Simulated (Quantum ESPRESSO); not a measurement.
**GaSe under changes of volume**

One of the cells (26.308 Å³/atom); the others are scaled copies at fixed shape and fractional positions:

```
Se Ga
1.0
     1.87442    1.08220    8.64628
    -1.87442    1.08220    8.64628
     0.00000   -2.16440    8.64628
Se Ga
2 2
Direct
  0.57597 0.57597 0.57597
  0.75767 0.75767 0.75767
  0.95354 0.95354 0.95354
  0.04681 0.04681 0.04681
```

Measurements of this composition are mostly on another form, of space group No. 187.

| Item | Value |
| --- | --- |
| Program | Quantum ESPRESSO 7.5 |
| Functional | PBEsol |
| Potentials or basis | GBRV 1.5 PBEsol |
| Cutoff | 762 eV |
| Density cutoff | 6095 eV |
| k mesh | 8 × 8 × 8 |
| Occupations | fermi-dirac, width 0.05 eV |
| Spin | no spin polarisation |

| volume (Å³/atom) | energy over the lowest point (meV/atom) | pressure (GPa) | gap on the mesh (eV) |
| --- | --- | --- | --- |
| 25.235 | ? | ? | ? |
| 25.772 | 4.32 | 1.8 | 1.42 |
| 26.308 | 0.22 | 0.6 | 1.33 |
| 26.845 | 0.00 | -0.5 | 1.25 |
| 27.382 | 3.24 | -1.5 | 1.17 |

Q: What does the run at 25.235 Å³/atom give?

A: Energy over the lowest point 12.75 meV/atom; pressure 3.2 GPa; gap on the mesh 1.52 eV.

Worked out: A Birch-Murnaghan fit of order 2 (a polynomial in V^(-2/3)) to the other rows has its minimum at 26.61 Å³/atom with B0 = V·E''(V) = 54 GPa at fixed shape and positions, which overstates the stiffness. It gives 12.68 meV/atom at 25.235 Å³/atom, against the run's 12.75, and -dE/dV = 3.2 GPa, against 3.2. A straight line through the other rows of the gap, of slope -4.11 eV per unit of ln V (its deformation potential), extrapolates to 1.50 eV, against the run's 1.52.

Energies are extrapolated to zero smearing.

A mesh can miss the band edges. Spin-orbit coupling on Ga, Se is left out.

One of the runs behind this, the PBEsol single point (4 atoms in its input), took 12 min on 2 MPI ranks of Arm Neoverse V2. Command: `OMP_NUM_THREADS=1 mpirun -n 2 pw.x -nk 2 -in pw.in > pw.out`. The host was shared with other jobs, which can slow a run.
